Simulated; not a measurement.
**AlPd$_{5}$I$_{2}$: reading a single point**

```xyz
8
Lattice="0.0000 4.0205 0.0000 4.0205 0.0000 0.0000 2.0102 2.0102 -9.7034" Properties=species:S:1:pos:R:3 pbc="T T T"
Pd    0.0000    0.0000    0.0000
I     2.0102    2.0102   -6.1564
I     4.0205    4.0205   -3.5470
Pd    2.0102    4.0205   -7.9773
Pd    4.0205    2.0102   -7.9773
Pd    4.0205    2.0102   -1.7260
Pd    2.0102    4.0205   -1.7260
Al    2.0102    2.0102    0.0000
```

The numbers come from plane-wave PAW DFT: r2SCAN, spin-orbit coupling, 500 eV, 8×8×3 Γ-centred k points, gaussian occupations (width 0.2819 eV). Nothing was relaxed.

The state carries no moments; the state need not be the lowest.

(1) What does the stress say?

(2) What happens at the Fermi level?

(3) Which atom feels the largest force, and which way?

(4) How is the charge shared?

Origin: a database entry at a rescaled volume. Caveats: wide smearing.

## Answers

(1) The pressure is 4.8 GPa (compression positive), so with the atoms held at these fractions the cell would first expand.

(2) It is a metal, with about 2.8 states/eV a cell as the mean within 0.25 eV of the Fermi level, mostly Pd d (65 %) and I p (30 %).

(3) The largest is on I2 (and as large on other atoms): 0.45 eV/Å, components (0.00, 0.00, 0.45). It makes 132° with the line to a nearest neighbour, Pd4 at 2.71 Å.

(4) Bader charges in e: Al +1.89, Pd -0.35 to -0.30, I -0.09. In the mean Al gives up most and Pd takes most.

The run behind this (8 atoms in its input) took 19 min on 4 threads (processor not recorded). The program was a development build.
